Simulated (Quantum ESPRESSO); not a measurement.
# MgZnO2: equation of state with PBEsol

MgZnO2:

```xyz
4
Lattice="3.3057 0.0000 0.0000 -1.6529 2.8628 0.0000 0.0000 0.0000 5.2091" Properties=species:S:1:pos:R:3 pbc="T T T"
Zn    1.6529    0.9543    0.0166
Mg    0.0000    1.9085    2.5876
O     1.6529    0.9543    2.0281
O     0.0000    1.9085    4.5982
```

The cell comes from a database or a generator and needn't be the stable form of this composition.

```json
{"Program": "Quantum ESPRESSO 7.5", "Task": "equation of state", "Functional": "PBEsol", "Potentials or basis": "GBRV 1.5 PBEsol", "Cutoff": "762 eV", "Density cutoff": "6095 eV", "k mesh": "9 × 9 × 5", "Occupations": "fermi-dirac, width 0.05 eV", "Spin": "no spin polarisation"}
```

| Property | Result |
| --- | --- |
| Equilibrium volume | 11.86 Å³/atom |
| Bulk modulus at fixed shape and positions | 132 GPa |
| Pressure derivative of the bulk modulus | 4.3 |

Energy against volume, from the lowest point:
```csv
volume (Å³/atom),energy (meV/atom)
11.585,2.76
11.831,0.00
12.078,1.52
12.324,6.90
12.571,15.72
12.817,27.63
13.064,42.31
```

All runs of the series together: 5 min on 2 threads of AMD EPYC 7R43 64-Core Processor (Zen 3), with other jobs on the host.

Caveat: the cell was scaled at fixed shape and fractional positions, which overstates the stiffness of a crystal with free parameters, most of all of layers and chains.
